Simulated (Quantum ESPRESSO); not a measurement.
**YSb: zone-centre phonons under several settings**

```
Sb Y
1.0
     0.00000    3.09500    3.09500
     3.09500    0.00000    3.09500
     3.09500    3.09500    0.00000
Sb Y
1 1
Direct
  0.00000 0.00000 0.00000
  0.50000 0.50000 0.50000
```

All runs used Quantum ESPRESSO 7.5; k mesh 8 × 8 × 8; relaxed cell; no spin polarisation.

```csv
level,potentials,cutoff (eV),occupations,volume (Å³/atom),lowest optical mode without the field (cm⁻¹)
PBEsol,GBRV 1.5 PBEsol,612,"gaussian, width 0.2 eV",28.55,170
PBE,SPMS 1.0 PBE,952,"cold, width 0.136 eV",?,?
```

What stands in the row left open?

Volume 29.88 Å³/atom; lowest optical mode without the field 160 cm⁻¹.

Wall time of the runs: PBEsol phonon run, 9.5 min; PBE phonon run, 16 min. They ran on one thread of Arm Neoverse V1. This isn't a like-for-like benchmark. The hosts were shared, so the times are rough.
